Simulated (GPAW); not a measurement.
The system is CeN.

```
Ce N
1.0
     0.00000    2.50550    2.50550
     2.50550    0.00000    2.50550
     2.50550    2.50550    0.00000
Ce N
1 1
Direct
  0.00000 0.00000 0.00000
  0.50000 0.50000 0.50000
```

```yaml
Program: GPAW 26.7.0
Task: single point
Functional: PBE
Potentials_or_basis: GPAW PAW data sets (gpaw-data 1.2.1)
Cutoff: 800 eV
Basis: pw
k_mesh: 9 × 9 × 9
Occupations: fermi-dirac, width 0.05 eV
Spin: collinear spin, ferromagnetic start
Starting_moments: "[1.0, 0.0] μB"
```

On this cell: pressure 3.7 GPa; largest force zero by symmetry; net moment 0.00 μB per cell; band gap on the k mesh none (metal or under the smearing width).

The same run follows on a disturbed copy (atoms moved at random, drawn with an rms of 0.05 Å):

```
Ce N
1.0
     0.00000    2.50550    2.50550
     2.50550    0.00000    2.50550
     2.50550    2.50550    0.00000
Ce N
1 1
Cartesian
  0.0110 0.0379 0.0313
  2.4871 2.5397 2.4826
```

Task: What does the disturbed cell give?

Result: The energy (extrapolated to zero smearing) moves by +4.3 meV/atom; pressure 3.8 GPa; largest force 0.280 eV/Å; net moment 0.00 μB per cell; band gap on the k mesh none (metal or under the smearing width).

Forces on the atoms (eV/Å):
```
Ce  -0.133 -0.017 -0.246
N    0.133  0.017  0.246
```

Stress tensor (GPa, compression positive):
```
 3.82  0.00 -0.03
 0.00  3.75  0.00
-0.03  0.00  3.97
```

Caveats: one-centre terms of the f shell are cut off; the magnetic or orbital state may not be the lowest; spin-orbit coupling is left out, which moves the levels of the heavy elements; without U or exact exchange the f levels are misplaced, which can close gaps and shift moments and volumes.

Cost: of two timed runs behind this (PBE single point; inputs of 2 atoms), the shorter took 86 s of wall time and the longer 9.3 min, on one thread of AMD EPYC 7R13 (Zen 3) or Arm Neoverse V1. The hosts were shared with other jobs.
